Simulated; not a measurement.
A run of the program:

File input.yaml:

```yaml
crystal:
  lattice:
    - [4.0696897567, 0.0, 0.0]
    - [0.0, 4.0696897567, 0.0]
    - [0.0, 0.0, 4.0696897567]
  atoms:
    - { symbol: Nb, position: [0.0, 0.0, 0.0] }
    - { symbol: Sr, position: [0.5, 0.5, 0.5] }
    - { symbol: O, position: [0.5, 0.0, 0.0] }
    - { symbol: O, position: [0.0, 0.0, 0.5] }
    - { symbol: O, position: [0.0, 0.5, 0.0] }
hamiltonian:
  xc: pbesol
  pseudopotentials: { kind: paw }
  hubbard: { sites: [{ species: Nb, l: d, u_eff: 3.0 }] }
kpoints:
  mp_grid: { grid: [7, 7, 7] }
scf:
  occupations: { method: fermi_dirac, width: 0.05 }
  n_extra_bands: 12
output:
  forces: true
  stress: true
  eigenvalues: true
  dos: { projected: true, de: 0.05, nscf_kmesh: { grid: [11, 11, 11] } }
```

Potentials or basis: built-in PAW.

Command:

```sh
$ dft run input.yaml --threads 2 --pin off --max-ram 5632MiB --backend cpu --events-out ev --progress --plain --runs-dir out
```

Hardware: 2 threads of Intel(R) Xeon(R) Processor @ 2.50GHz (Skylake/Cascade Lake) (shared host).

Question: How long does it take, and how much memory?

Answer: It took 13 s on 2 threads of Intel(R) Xeon(R) Processor @ 2.50GHz (Skylake/Cascade Lake), on a shared host, peak memory 0.41 GiB. Counts: scf iterations 8, plane waves 1357, k points 20, bands 33.
